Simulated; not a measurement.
## Na2Al2B2O7: do the settings matter for the field gradients?

This input was run with an electronic-structure code:

```yaml
crystal:
  lattice:
    - [2.444394, -4.206199, 0.0]
    - [2.444394, 4.206199, 0.0]
    - [-0.023544, 0.0, 15.574833]
  atoms:
    - { symbol: Na, position: [0.998916, 0.998197, 0.499989] }
    - { symbol: Na, position: [0.998197, 0.998916, 0.999989] }
    - { symbol: Na, position: [0.007539, 0.004121, 0.749997] }
    - { symbol: Na, position: [0.004121, 0.007539, 0.249997] }
    - { symbol: Al, position: [0.661003, 0.322387, 0.138886] }
    - { symbol: Al, position: [0.322387, 0.661003, 0.638886] }
    - { symbol: Al, position: [0.323025, 0.662926, 0.861108] }
    - { symbol: Al, position: [0.662926, 0.323025, 0.361108] }
    - { symbol: B, position: [0.663931, 0.331711, 0.604135] }
    - { symbol: B, position: [0.331711, 0.663931, 0.104135] }
    - { symbol: B, position: [0.331183, 0.663545, 0.395859] }
    - { symbol: B, position: [0.663545, 0.331183, 0.895859] }
    - { symbol: O, position: [0.2906, 0.645944, 0.749995] }
    - { symbol: O, position: [0.645944, 0.2906, 0.249995] }
    - { symbol: O, position: [0.354677, 0.391962, 0.394568] }
    - { symbol: O, position: [0.036622, 0.64154, 0.391927] }
    - { symbol: O, position: [0.601421, 0.956648, 0.401186] }
    - { symbol: O, position: [0.64154, 0.036622, 0.891927] }
    - { symbol: O, position: [0.391962, 0.354677, 0.894568] }
    - { symbol: O, position: [0.956648, 0.601421, 0.901186] }
    - { symbol: O, position: [0.640735, 0.603762, 0.607739] }
    - { symbol: O, position: [0.957981, 0.354676, 0.59875] }
    - { symbol: O, position: [0.392706, 0.038264, 0.60586] }
    - { symbol: O, position: [0.354676, 0.957981, 0.09875] }
    - { symbol: O, position: [0.603762, 0.640735, 0.107739] }
    - { symbol: O, position: [0.038264, 0.392706, 0.10586] }
kpoints:
  mp_grid: { grid: [5, 5, 2] }
scf:
  occupations: { method: cold, width: 0.1 }
hamiltonian:
  xc: pbe
  pseudopotentials: { kind: paw }
output:
  forces: true
  stress: true
  populations: true
  efg:
    quadrupole_moments_barn: { Na: 0.104, Al: 0.1466, B: 0.04059, O: -0.02558 }
    contact_densities: true
basis:
  ecutwfc: "14.7 Ry"
```

It converged. Of its output the block on the nuclei alone is shown, without the SCF iterations, energies, forces and stress (one atom of each set):

```
--- PAW observables at the nuclei: V_zz in 10²¹ V/m², potentials from the cell's mean, atoms counted from 1 ---
  atom   1  Na V_zz =    -0.826090   η = 0.3479   by run symmetry: allowed   C_q = -2.0774 MHz
            electrostatic potential = -973.036919 V   contact ρ = 5904.949896 e/Å³
  atom   3  Na V_zz =    -0.296760   η = 0.9915   by run symmetry: allowed   C_q = -0.7463 MHz
            electrostatic potential = -971.460020 V   contact ρ = 5904.750793 e/Å³
  atom   5  Al V_zz =    -0.416118   η = 0.4459   by run symmetry: allowed   C_q = -1.4750 MHz
            electrostatic potential = -1226.275341 V   contact ρ = 10080.087477 e/Å³
  atom   7  Al V_zz =    -0.402352   η = 0.4472   by run symmetry: allowed   C_q = -1.4262 MHz
            electrostatic potential = -1226.273906 V   contact ρ = 10080.088137 e/Å³
  atom   9  B  V_zz =    +1.495300   η = 0.0296   by run symmetry: allowed   C_q = +1.4676 MHz
            electrostatic potential = -319.125912 V   contact ρ = 486.789986 e/Å³
  atom  11  B  V_zz =    +1.495451   η = 0.0226   by run symmetry: allowed   C_q = +1.4677 MHz
            electrostatic potential = -319.128547 V   contact ρ = 486.790254 e/Å³
  atom  13  O  V_zz =    +2.509034   η = 0.1160   by run symmetry: allowed   C_q = -1.5519 MHz
            electrostatic potential = -611.934189 V   contact ρ = 2158.058624 e/Å³
  atom  15  O  V_zz =    +5.231295   η = 0.6597   by run symmetry: allowed   C_q = -3.2357 MHz
            electrostatic potential = -611.263517 V   contact ρ = 2157.671234 e/Å³
  atom  16  O  V_zz =    +5.247022   η = 0.6061   by run symmetry: allowed   C_q = -3.2454 MHz
            electrostatic potential = -611.244489 V   contact ρ = 2157.746687 e/Å³
  atom  17  O  V_zz =    +5.358822   η = 0.6421   by run symmetry: allowed   C_q = -3.3145 MHz
            electrostatic potential = -611.311390 V   contact ρ = 2157.677640 e/Å³
  atom  21  O  V_zz =    +5.199204   η = 0.6169   by run symmetry: allowed   C_q = -3.2158 MHz
            electrostatic potential = -611.256073 V   contact ρ = 2157.756222 e/Å³
  atom  22  O  V_zz =    +5.263300   η = 0.6441   by run symmetry: allowed   C_q = -3.2555 MHz
            electrostatic potential = -611.302363 V   contact ρ = 2157.708722 e/Å³
  atom  23  O  V_zz =    +5.381998   η = 0.6427   by run symmetry: allowed   C_q = -3.3289 MHz
            electrostatic potential = -611.259874 V   contact ρ = 2157.629840 e/Å³
```

Q: Can these gradients be trusted, and how do they compare with a run on standard settings?

A: Not as converged values. Against the standard input the change is `basis.ecutwfc`: not typed → 14.7 Ry; `scf.occupations.method`: fermi_dirac → cold; `scf.occupations.width`: 0.02 → 0.1. A site carries the number of its first atom; V_zz in 10²¹ V/m².

```csv
site,atom,V_zz standard,η standard,V_zz here,η here
Na1,1,-0.94,0.30,-0.83,0.35
Al5,5,-0.37,0.53,-0.42,0.45
Al7,7,-0.36,0.53,-0.40,0.45
B9,9,2.50,0.02,1.50,0.03
B11,11,2.50,0.01,1.50,0.02
O13,13,3.53,0.12,2.51,0.12
O15,15,6.75,0.71,5.23,0.66
O16,16,6.76,0.65,5.25,0.61
O17,17,6.87,0.69,5.36,0.64
O21,21,6.70,0.67,5.20,0.62
O22,22,6.76,0.69,5.26,0.64
O23,23,6.92,0.69,5.38,0.64
```

The largest change of V_zz is on O23, from 6.92 to 5.38. In per cent, |V_zz| changes by -12 on Na, -40 on B, -29 to -22 on O (all sites that start above 0.5). The table leaves out 1 of the 13 sites, with |V_zz| up to 0.35; their tensors move by 0.09 at most along any direction. The statements above cover all sites. At these positions the changed run has forces up to 1.1 eV/Å, so its atoms aren't at their own equilibrium. SCF iterations: 8 and 10. New warnings: cutoff below recommended. In the changed run the cutoff of 200 eV lies below the one recommended for these PAW files, so its values aren't converged ones.

Run times: of two timed runs behind this (inputs of 26 atoms), the shorter needed 67 s of wall time and the longer 3.2 min, on one thread of Arm Neoverse N1. Launch command: `dft run input.yaml --threads 1 --pin off --max-ram 2560MiB --backend cpu --events-out ev --progress --plain --runs-dir out`. The hosts were shared with other jobs. The program was a development build.
